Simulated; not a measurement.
The following input was run with an electronic-structure code.

```yaml
crystal:
  lattice:
    - [2.9729641095, 0.0, 0.0]
    - [0.0, 2.9729641095, 0.0]
    - [0.0, 0.0, 2.9729641095]
  atoms:
    - { symbol: Al, position: [0.0, 0.0, 0.0] }
    - { symbol: Ir, position: [0.5, 0.5, 0.5] }
basis:
  ecutwfc: 420
kpoints:
  mp_grid: { grid: [14, 14, 14] }
hamiltonian:
  xc: pbesol
scf:
  occupations: { method: gaussian, width: 0.1 }
output:
  forces: true
  stress: true
  eigenvalues: true
```

Run as
```bash
dft run input.yaml --threads 1 --pin off --max-ram 1331MiB --backend cpu --events-out ev --progress --plain --runs-dir out
```

Level of theory: DFT PBEsol, scalar-relativistic, plane waves, PAW.

Part of what the program printed, abridged:

```
Pseudopotentials: kind: paw
Pseudopotential: Al, paw, valence charge 3, recommended cutoff 420 eV (normal)
Pseudopotential: Ir, paw, valence charge 17, recommended cutoff 420 eV (normal)
Functional definition: PBEsol
Crystal: 2 atoms, lattice volume = 26.277 Å³
Basis set: ecut = 420 eV, 485 PW (Γ), exchange–correlation on 40×40×40 points (8 copies of the dense FFT grid, shifted against one another)
Bands: 14, of which v1, the nominal top of the filled ones, is band 10 counted from 1 (9 counted from 0)
Symmetry: 48 space group operations
Space group: Pm-3m (ITA 221), of the structure as read, at distance tolerance 3.0e-5 Å
k-points: 120 of 2744
Initial density: superposition of atomic densities (neutral atoms: chi_scale 0, normalization atom), corrected by the library's trained network
Initial wavefunctions: pseudopotential atomic-orbital guess
Functional: x = pbesol(κ = 0.804, μ = 0.12345679), c = pbesol(β = 0.046)
SCF iter   1: F=—  HF=-12325.431416 eV  |F-HF|=—  |Δ(HF+E_count)|=         —  Δρ=3.19e-3  dr2=1.26e-3  ethr=1.77e-3  ⟨swp⟩=4.3  Hψ=7883  notcnv=0
SCF iter   2: F=—  HF=-12325.431553 eV  |F-HF|=—  |Δ(HF+E_count)|=   1.37e-4  Δρ=1.83e-3  dr2=4.34e-4  ethr=6.30e-6  ⟨swp⟩=2.1  Hψ=3205  notcnv=0
SCF iter   3: F=—  HF=-12325.431429 eV  |F-HF|=—  |Δ(HF+E_count)|=   1.24e-4  Δρ=1.34e-4  dr2=2.92e-6  ethr=2.17e-6  ⟨swp⟩=2.3  Hψ=2247  notcnv=0
SCF iter   4: F=—  HF=-12325.431322 eV  |F-HF|=—  |Δ(HF+E_count)|=   1.07e-4  Δρ=3.24e-5  dr2=1.84e-7  ethr=1.46e-8  ⟨swp⟩=2.1  Hψ=2800  notcnv=0
SCF iter   5: F=-12325.431322 eV  HF=-12325.431322 eV  |F-HF|=2.04e-9  |Δ(HF+E_count)|=   3.56e-8  Δρ=6.15e-6  dr2=3.69e-9  ethr=9.20e-10  ⟨swp⟩=2.3  Hψ=2431  notcnv=0
SCF iter   6: F=-12325.431322 eV  HF=-12325.431322 eV  |F-HF|=5.46e-12  |Δ(HF+E_count)|=   1.20e-9  Δρ=4.30e-7  dr2=1.32e-11  ethr=1.85e-11  ⟨swp⟩=1.4  Hψ=5318  notcnv=0
SCF 1 converged in 6 iterations: F = -12325.431322 eV  dr2 = 1.32e-11
SCF converged after 6 iterations
Free energy (F): -12325.431322 eV
Harris-Foulkes:  -12325.431322 eV  (|F-HF|=5.46e-12)
Internal energy: -12325.429368 eV  (E = F + TS)
E sigma→0 (E₀):  -12325.430345 eV
Entropy (-TS):   -0.001953 eV (-0.977 meV/atom)
Fermi energy:    19.407591 eV
--- Per-component energies (eV) ---
  E_band       = -155.031997
  E_kinetic    = 653.689042
  E_local      = -1610.286458  (includes V_loc(G=0)·N_el)
  E_nonlocal   = 85.897932
  E_hartree    = 643.711841
  E_xc         = -308.857398
  E_vxc        = -332.713440  (∫ρ·V_xc dr)
  E_paw        = -9544.136057  (= ΣΔE_a)
  E_vpaw       = -239.042805  (= ΣTr[D̂ρ^β])
  E_aug_tail   = 0.000058  (compensation charges beyond the density's cutoff)
  E_ewald      = -2245.732752
  E_core_change = 0.284424  (= ΣΔE_core)
  E_smearing   = -0.001953  (= −TS)
--- Forces (eV/Å), atoms counted from 1 ---
  atom   1  Al     0.00000000     0.00000000     0.00000000
  atom   2  Ir     0.00000000     0.00000000     0.00000000
--- Stress (GPa, compression-positive) ---
        4.233302       0.000000       0.000000
        0.000000       4.233302       0.000000
        0.000000       0.000000       4.233302
  P = ⅓ Tr σ = 4.2333 GPa (42.333 kbar)
--- Band table (eV; the first three rows and the last of 120) ---
  k-point 0: bands = ["-73.4177", "-30.2563", "-30.2563", "-30.2563", "6.8549", "13.3037", "13.3037", "17.5145", "17.5145", "17.5145", "23.6147", "23.6147", "23.6147", "29.2682"]
  k-point 1: bands = ["-73.4174", "-30.2650", "-30.2556", "-30.2556", "6.9605", "13.3387", "13.3484", "17.3733", "17.3733", "17.5286", "23.1020", "23.8312", "23.8312", "28.9737"]
  k-point 2: bands = ["-73.4166", "-30.2891", "-30.2537", "-30.2537", "7.2716", "13.4393", "13.4548", "17.0162", "17.0162", "17.5682", "22.0090", "24.4128", "24.4128", "28.2388"]
  k-point 119: bands = ["-73.3993", "-30.3923", "-30.3923", "-30.3923", "12.3950", "12.3950", "12.3950", "19.2182", "19.2182", "20.4335", "21.3178", "21.3178", "21.3178", "26.0654"]
```

The run converged.

Spin–orbit coupling is left out, which can shift energies with elements as heavy as these.

Time and hardware: the PBEsol single point behind this (2 atoms in its input) took 2.4 s of wall time on one thread (processor not recorded). The program was a development build.
